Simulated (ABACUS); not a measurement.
# CaCl2 (Hydrophilite) (Pnnm) in ABACUS: notebook, part 2 of 2

ABACUS 3.10.1. The steps go on from the part before.

## 3. Relaxation of cell and atoms, r2SCAN

Contents of INPUT:

```
INPUT_PARAMETERS
suffix              CaCl2
calculation         cell-relax
basis_type          pw
pseudo_dir          ./
latname             so
symmetry            1
dft_functional      MGGA_X_R2SCAN+MGGA_C_R2SCAN
ecutwfc             79
pseudo_rcut         7
nspin               1
nbands              29
ks_solver           dav
smearing_method     fd
smearing_sigma      0.00367493
scf_thr             1e-08
scf_nmax            100
mixing_type         broyden
mixing_beta         0.7
cal_force           1
cal_stress          1
mixing_tau          1
relax_nmax          60
force_thr_ev        0.02
relax_method        cg
out_stru            1
stress_thr          0.5
kpar                4
```

Contents of STRU:

```
ATOMIC_SPECIES
Ca 40.0780 Ca_ONCV_PBE-1.2.upf
Cl 35.4500 Cl_ONCV_PBE-1.2.upf

LATTICE_CONSTANT
11.7918910177

LATTICE_PARAMETERS
1.0304487179 0.6730769231

ATOMIC_POSITIONS
Direct

Ca
0.0
2
0.5000000000 0.5000000000 0.5000000000 1 1 1
0.0000000000 0.0000000000 0.0000000000 1 1 1

Cl
0.0
4
0.2250000000 0.8250000000 0.5000000000 1 1 1
0.7750000000 0.1750000000 0.5000000000 1 1 1
0.7250000000 0.6750000000 0.0000000000 1 1 1
0.2750000000 0.3250000000 0.0000000000 1 1 1
```

Contents of KPT:

```
K_POINTS
0
Gamma
3 3 4 0 0 0
```

Potentials or basis: SG15 ONCV 1.2 PBE, plane waves.

On the command line:

```bash
$ OMP_NUM_THREADS=1 mpirun -np 4 abacus > log
```

running log:

```text
ABACUS v3.10.1

               Atomic-orbital Based Ab-initio Computation at UStc

 ------------------------------------------------------------------------------------

 READING GENERAL INFORMATION
                           global_out_dir = OUT.CaCl2/
                           global_in_card = INPUT
                               pseudo_dir = ./
                              orbital_dir =
                                    DSIZE = 4
                                    GSIZE = 1

 READING UNITCELL INFORMATION
                                    ntype = 2
                  lattice constant (Bohr) = 11.7919
              lattice constant (Angstrom) = 6.24

 READING ATOM TYPE 1
                               atom label = Ca
                      L=0, number of zeta = 1
                      L=1, number of zeta = 1
                      L=2, number of zeta = 1
             number of atom for this type = 2

 READING ATOM TYPE 2
                               atom label = Cl
                      L=0, number of zeta = 1
                      L=1, number of zeta = 1
                      L=2, number of zeta = 1
             number of atom for this type = 4

                        TOTAL ATOM NUMBER = 6
DIRECT COORDINATES
    atom                   x                   y                   z     mag                  vx                  vy                  vz
taud_Ca1            0.5000000000        0.5000000000        0.5000000000  0.0000        0.0000000000        0.0000000000        0.0000000000
taud_Ca2            0.0000000000        0.0000000000        0.0000000000  0.0000        0.0000000000        0.0000000000        0.0000000000
taud_Cl1            0.2250000000        0.8250000000        0.5000000000  0.0000        0.0000000000        0.0000000000        0.0000000000
taud_Cl2            0.7750000000        0.1750000000        0.5000000000  0.0000        0.0000000000        0.0000000000        0.0000000000
[... 169 lines left out ...]
       8  0.33333333  0.33333333  0.25000000  0.2222      13
       9  0.00000000  0.00000000  0.50000000  0.0278      18
      10  0.33333333  0.00000000  0.50000000  0.0556      19
      11  0.00000000  0.33333333  0.50000000  0.0556      21
      12  0.33333333  0.33333333  0.50000000  0.1111      22

                               nkstot now = 12
[... K-POINTS DIRECT COORDINATES: 12 rows ...]

           k-point number in this process = 3
       minimum distributed K point number = 3
[... stars of the k points ...]

[... K-POINTS CARTESIAN COORDINATES: 3 rows ...]

[... K-POINTS DIRECT COORDINATES: 3 rows ...]

 SETUP PLANE WAVES FOR WAVE FUNCTIONS
     energy cutoff for wavefunc (unit:Ry) = 79
              fft grid for wave functions = [ 72, 72, 45 ]
                    number of plane waves = 14295
                         number of sticks = 933

 PARALLEL PW FOR WAVE FUNCTIONS
     PROC   COLUMNS(POT)             PW
        1            933          14295
 --------------- sum -------------------
        1            933          14295

 SETUP NONLOCAL PSEUDOPOTENTIALS IN PLANE WAVE BASIS
 Ca non-local projectors:
 projector 1 L=0
 projector 2 L=0
 projector 3 L=1
 projector 4 L=1
 projector 5 L=2
 projector 6 L=2
 Cl non-local projectors:
 projector 1 L=0
 projector 2 L=0
 projector 3 L=1
 projector 4 L=1
      TOTAL NUMBER OF NONLOCAL PROJECTORS = 68

 Init Non-Local PseudoPotential table :
 Init Non-Local-Pseudopotential done.

                                     npwx = 13500

 -------------------------------------------
 STEP OF RELAXATION : 1
 -------------------------------------------
                                 init_chg = atomic

 PW ALGORITHM --------------- ION=   1  ELEC=   1--------------------------------

 Notice: Threshold on eigenvalues was too large.
 hsover_error=0.48 > DRHO=0.227339
 Origin diag ethr = 0.01
 New diag ethr = 0.000473623
[... 510 lines left out ...]
 Largest gradient in stress is 0.433408 kbar.
 Threshold is 0.500000 kbar.

 Relaxation is converged!

 --------------------------------------------
 !FINAL_ETOT_IS -3668.6018081988572703 eV
 --------------------------------------------
```

Wall time 7.1 min (4 MPI ranks of Intel Xeon Platinum 8375C at 2.90GHz (Ice Lake), shared host); peak memory 1 GiB.

What came out:

```
Free energy                            : -3668.6018 eV
Relaxed volume                         : 28.17 Å³/atom
Relaxed cell                           : a = 6.265 Å, b = 6.494 Å, c = 4.154 Å, α = 90.00°, β = 90.00°, γ = 90.00°
Space group after relaxing (to 0.05 Å) : Pnnm (No. 58)
Energy gained by relaxing              : 2.2 meV/atom
Ionic steps                            : 4
Pressure after relaxing                : 0.0 GPa
Largest force after relaxing           : 0.011 eV/Å
Band gap on the k mesh                 : 6.11 eV, direct
```

Forces on the atoms (eV/Å):
```
Ca   0.000  0.000  0.000
Ca   0.000  0.000  0.000
Cl  -0.002  0.011  0.000
Cl   0.002 -0.011  0.000
Cl  -0.002 -0.011  0.000
Cl   0.002  0.011  0.000
```

The path:
| step | energy change (eV) | largest force (eV/Å) | pressure (GPa) | volume (Å³) |
| --- | --- | --- | --- | --- |
| 1 | 0.0000 | 0.1730 | -0.03 | 168.52 |
| 2 | -0.0091 | 0.0964 | 0.04 | 168.38 |
| 3 | -0.0128 | 0.0137 | 0.15 | 168.21 |
| 4 | -0.0131 | 0.0112 | -0.03 | 169.00 |

Final structure:
```xyz
6
Lattice="6.2651 0.0000 0.0000 0.0000 6.4935 0.0000 0.0000 0.0000 4.1541" Properties=species:S:1:pos:R:3 pbc="T T T"
Ca    3.1326    3.2468    2.0770
Ca    0.0000    0.0000    0.0000
Cl    1.3966    5.3719    2.0770
Cl    4.8685    1.1216    2.0770
Cl    4.5291    4.3683    0.0000
Cl    1.7360    2.1252    0.0000
```

Caveat: the potentials were made for another functional, which shifts forces and pressure; an odd mesh through Γ misses points on the zone boundary, where band edges often lie. r2SCAN opens gaps a little over a GGA but as a rule still falls short of measured ones.
